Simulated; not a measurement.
# TiPt: structure types compared, part 2 of 2

Which of 2 starting structures gives the lowest energy for TiPt? Each is relaxed alike.

DFT PBE, scalar-relativistic, plane waves, PAW.

**4. Variant: mp_grid.shift [0.5, 0.5, 0.5]**

The input, input.yaml:

```yaml
crystal:
  lattice:
    - [4.6322232609, 0.0, 0.0]
    - [0.0, 2.7760022272, 0.0]
    - [0.0, 0.0, 4.8804927692]
  atoms:
    - { symbol: Ti, position: [0.25, 0.5, 0.6981092733] }
    - { symbol: Ti, position: [0.75, 0.5, 0.3018907267] }
    - { symbol: Pt, position: [0.25, 0.0, 0.1885545723] }
    - { symbol: Pt, position: [0.75, 0.0, 0.8114454277] }
basis:
  ecutwfc: 420
kpoints:
  mp_grid: { grid: [10, 16, 10], shift: [0.5, 0.5, 0.5] }
hamiltonian:
  xc: pbe
scf:
  occupations: { method: gaussian, width: 0.1 }
output:
  forces: true
  eigenvalues: true
  stress: true
```

On the command line:

```sh
$ dft run input.yaml --threads 1 --pin off --max-ram 2560MiB --backend cpu --events-out ev --progress --plain --runs-dir out
```

What it wrote, shortened:

```text
Warning: RAYON_NUM_THREADS=1 ignored (pool sized by the plan → 1); use --threads N
[...]
Pseudopotentials: kind: paw
Pseudopotential: Ti, paw, valence charge 12, recommended cutoff 420 eV (normal), Ti.paw
Pseudopotential: Pt, paw, valence charge 18, recommended cutoff 420 eV (normal), Pt.paw
Functional definition: PBE
[...]
Crystal: 4 atoms, lattice volume = 62.759 Å³
Basis set: ecut = 420 eV, 1219 PW (Γ), exchange–correlation on 64×40×72 points (8 copies of the dense FFT grid, shifted against one another)
Bands: 36, of which v1, the nominal top of the filled ones, is band 30 counted from 1 (29 counted from 0)
Symmetry: 8 space group operations
Space group: Pmma (ITA 51), of the structure as read, at distance tolerance 4.0e-5 Å
k-points: 200 of 1600
[...]
SCF iter   1: F=—  HF=-30049.086436 eV  |F-HF|=—  |Δ(HF+E_count)|=         —  Δρ=6.62e-3  dr2=4.06e-2  ethr=1.77e-3  ⟨swp⟩=4.1  Hψ=22233  notcnv=0
[...]
SCF iter   7: F=-30049.083411 eV  HF=-30049.083411 eV  |F-HF|=5.13e-10  |Δ(HF+E_count)|=   1.20e-8  Δρ=3.63e-6  dr2=6.20e-9  ethr=1.67e-10  ⟨swp⟩=6.0  Hψ=22831  notcnv=0
[...]
SCF converged after 7 iterations
Free energy (F): -30049.083411 eV
[...]
E sigma→0 (E₀):  -30049.074015 eV
Entropy (-TS):   -0.018793 eV (-4.698 meV/atom)
Fermi energy:    18.900801 eV
[...]
--- Forces (eV/Å), atoms counted from 1 ---
  atom   1  Ti     0.00000000     0.00000000    -0.00101927
  atom   2  Ti     0.00000000     0.00000000     0.00101927
  atom   3  Pt     0.00000000     0.00000000    -0.00847601
  atom   4  Pt     0.00000000     0.00000000     0.00847601
[...]
--- Stress (GPa, compression-positive) ---
        0.018643       0.000000       0.000000
        0.000000      -0.077151       0.000000
        0.000000       0.000000       0.013151
  P = ⅓ Tr σ = -0.0151 GPa (-0.151 kbar)
--- Band table (eV; the first three rows and the last of 200) ---
[...]
```

It took 9.2 s on 1 thread of Intel Xeon 6975P-C (Granite Rapids), shared host; peak memory 0.62 GiB.

| run | ending | energy change | pressure (GPa) | gap (eV) | force (eV/Å) | cycles | time |
| --- | --- | --- | --- | --- | --- | --- | --- |
| step 3 | converged | 0 | 0.0 | 0.00 | 0.00 | - | 92 s |
| variant | converged | 0.0 meV/atom | 0.0 | 0.00 | 0.01 | 7 | 9.2 s |

Changing the k-point mesh leaves the energy as it was (0.0 meV/atom).

**5. Candidate B: structure listed in a database for this formula (Pm-3m, No. 221)**

The structure is cubic, space group Pm-3m (No. 221). The conventional cell has a = 3.179 Å, b = 3.179 Å, c = 3.179 Å, α = 90.00°, β = 90.00°, γ = 90.00°. Ti (site symmetry m-3m) is surrounded by 8 Pt at 2.75 Å. Around Pt (site symmetry m-3m) lie 8 Ti at 2.75 Å.

```
CELL_PARAMETERS angstrom
3.17930 0.00000 0.00000
0.00000 3.17930 0.00000
0.00000 0.00000 3.17930
ATOMIC_POSITIONS crystal
Ti 0.50000 0.50000 0.50000
Pt 0.00000 0.00000 0.00000
```

**6. Quick check of gap, pressure and forces (candidate B)**

The input, input.yaml:

```yaml
crystal:
  lattice:
    - [3.179305, 0.0, 0.0]
    - [0.0, 3.179305, 0.0]
    - [0.0, 0.0, 3.179305]
  atoms:
    - { symbol: Ti, position: [0.5, 0.5, 0.5] }
    - { symbol: Pt, position: [0.0, 0.0, 0.0] }
basis:
  ecutwfc: 420
kpoints:
  mp_grid: { grid: [6, 6, 6] }
hamiltonian:
  xc: pbe
scf:
  occupations: { method: gaussian, width: 0.1 }
  lower_state_search: "off"
output:
  forces: true
  stress: true
  eigenvalues: true
```

On the command line:

```sh
$ dft run input.yaml --threads 1 --pin off --max-ram 2560MiB --backend cpu --events-out ev --progress --plain --runs-dir out
```

What it wrote, shortened:

```text
[...]
SCF converged after 6 iterations
Free energy (F): -15024.267475 eV
[...]
E sigma→0 (E₀):  -15024.257204 eV
Entropy (-TS):   -0.020542 eV (-10.271 meV/atom)
Fermi energy:    18.683043 eV
[...]
--- Forces (eV/Å), atoms counted from 1 ---
  atom   1  Ti     0.00000000    -0.00000000     0.00000000
  atom   2  Pt    -0.00000000     0.00000000    -0.00000000
[...]
--- Stress (GPa, compression-positive) ---
       -0.462341       0.000000       0.000000
        0.000000      -0.462341       0.000000
        0.000000       0.000000      -0.462341
  P = ⅓ Tr σ = -0.4623 GPa (-4.623 kbar)
--- Band table (eV; the first three rows and the last of 20) ---
  k-point 0: bands = ["-80.2145", "-38.9332", "-34.4076", "-34.4076", "-34.4076", "-15.0964", "-15.0964", "-15.0964", "9.9474", "12.9747", "12.9747", "15.6170", "15.6170", "15.6170", "19.2850", "19.2850", "20.8826", "20.8826", "20.8826"]
[...]
```

It took 0.54 s on 1 thread of Intel Xeon 6975P-C (Granite Rapids), shared host; peak memory 0.34 GiB.

From the probe: pressure -0.5 GPa, largest force 0.00 eV/Å, gap on this mesh none (metal). By this gap the next run takes a mesh of 18×18×18.

**7. The relaxation (candidate B)**

input.yaml, as its differences from that of step 6:

```diff
@@ -11,3 +11,3 @@
 kpoints:
-  mp_grid: { grid: [6, 6, 6] }
+  mp_grid: { grid: [18, 18, 18] }
 hamiltonian:
@@ -16,3 +16,2 @@
   occupations: { method: gaussian, width: 0.1 }
-  lower_state_search: "off"
 output:
@@ -21 +20,6 @@
   eigenvalues: true
+relax:
+  adjacent_minimum: "off"
+  f_tol: 0.01
+  max_steps: 80
+  cell: { stress_tol: 0.05 }
```

On the command line:

```sh
$ dft run input.yaml --threads 1 --pin off --max-ram 2560MiB --backend cpu --events-out ev --progress --plain --runs-dir out
```

What it wrote, shortened:

```text
Warning: RAYON_NUM_THREADS=1 ignored (pool sized by the plan → 1); use --threads N
[...]
[... 4 set-up lines as earlier in the session ...]
[...]
Crystal: 2 atoms, lattice volume = 32.136 Å³
Basis set: ecut = 420 eV, 619 PW (Γ), exchange–correlation on 48×48×48 points (8 copies of the dense FFT grid, shifted against one another)
Bands: 19, of which v1, the nominal top of the filled ones, is band 15 counted from 1 (14 counted from 0)
Symmetry: 48 space group operations
Space group: Pm-3m (ITA 221), of the structure as read, at distance tolerance 3.2e-5 Å
k-points: 220 of 5832
[...]
SCF iter   1: F=—  HF=-15024.256545 eV  |F-HF|=—  |Δ(HF+E_count)|=         —  Δρ=4.56e-3  dr2=5.69e-3  ethr=1.77e-3  ⟨swp⟩=4.2  Hψ=16280  notcnv=0
[...]
       -0.000344       0.000000       0.000000
        0.000000      -0.000344       0.000000
        0.000000       0.000000      -0.000344
  P = ⅓ Tr σ = -0.0003 GPa (-0.003 kbar)
--- Band table (eV; the first three rows and the last of 220) ---
  k-point 0: bands = ["-80.1847", "-39.0050", "-34.3801", "-34.3801", "-34.3801", "-15.1651", "-15.1651", "-15.1651", "9.9420", "12.9833", "12.9833", "15.6259", "15.6259", "15.6259", "19.2477", "19.2477", "20.8300", "20.8300", "20.8300"]
[...]
--- Relaxed structure (3 steps of the walk, 2 accepted, 1 SCFs on fresh bases) ---
  F+E_penalty+E_count = -15024.25636171 eV   max|allowed force component| = 5.206e-29 eV/Å   (the final SCF, on the basis selected at the relaxed cell)
  cell:  # Å, volume = 32.1534 Å³
    - [3.1798685688683688, 1.2839532962581572e-34, 0.0]
    - [1.2839532962581572e-34, 3.1798685688683688, 0.0]
    - [0.0, 0.0, 3.1798685688683688]
  atoms:
    - { symbol: Ti, position: [0.5000000000000001, 0.5000000000000001, 0.5000000000000001] }
    - { symbol: Pt, position: [-6.886815988109121e-48, -1.07606499814205e-48, 2.295605329369707e-48] }
```

It took 15 s on 1 thread of Intel Xeon 6975P-C (Granite Rapids), shared host; peak memory 0.48 GiB.

Relaxation path:

```csv
step,energy from step 1 (eV/cell),largest force component (eV/Å),pressure (GPa),volume (Å³)
1,0.0000,0.0000,0.10,32.14
2,0.0000,0.0000,-0.14,32.18
3,0.0000,0.0000,0.00,32.15
4,0.0000,0.0000,0.00,32.15
```

Step 1 is the start. Step 4 repeats the geometry before it on a plane-wave basis chosen anew for that cell, so its energy need not be comparable with the rows above. Step 2 was tried and not accepted.

|  | before | after | change |
| --- | --- | --- | --- |
| a (Å) | 3.179 | 3.180 | 0.0 % |
| b (Å) | 3.179 | 3.180 | 0.0 % |
| c (Å) | 3.179 | 3.180 | 0.0 % |
| volume (Å³/atom) | 16.07 | 16.08 | +0.1 % |
| shortest distance (Å) | 2.753 | 2.754 | 0.0 % |
| space group (0.01 Å) | Pm-3m | Pm-3m | same |

Forces and stress were held to the start's 48 operations: a distortion of lower symmetry was not tested.

**8. Ranking**

What follows sums up all 2 parts.

Formation energies count from the elements, computed with the same settings in runs not shown here.

```
candidate                                                             start  space group at the end  atoms  volume (Å³/atom)  energy above the lowest (meV/atom)  gap on the mesh (eV)  formation energy (eV/atom)
        A    structure listed in a database for this formula (Pmma, No. 51)                    Pmma      4             15.69                                 0.0                  0.00                      -0.926
        B  structure listed in a database for this formula (Pm-3m, No. 221)                   Pm-3m      2             16.08                               143.3                  0.00                      -0.783
```

**Reading.** A (Pmma) is lowest, 143 meV/atom under B. The ranking holds among these candidates alone. With -0.93 eV/atom the lowest lies under the elements, which doesn't yet make it stable against other compounds of them. Spin-orbit coupling is left out for Pt.
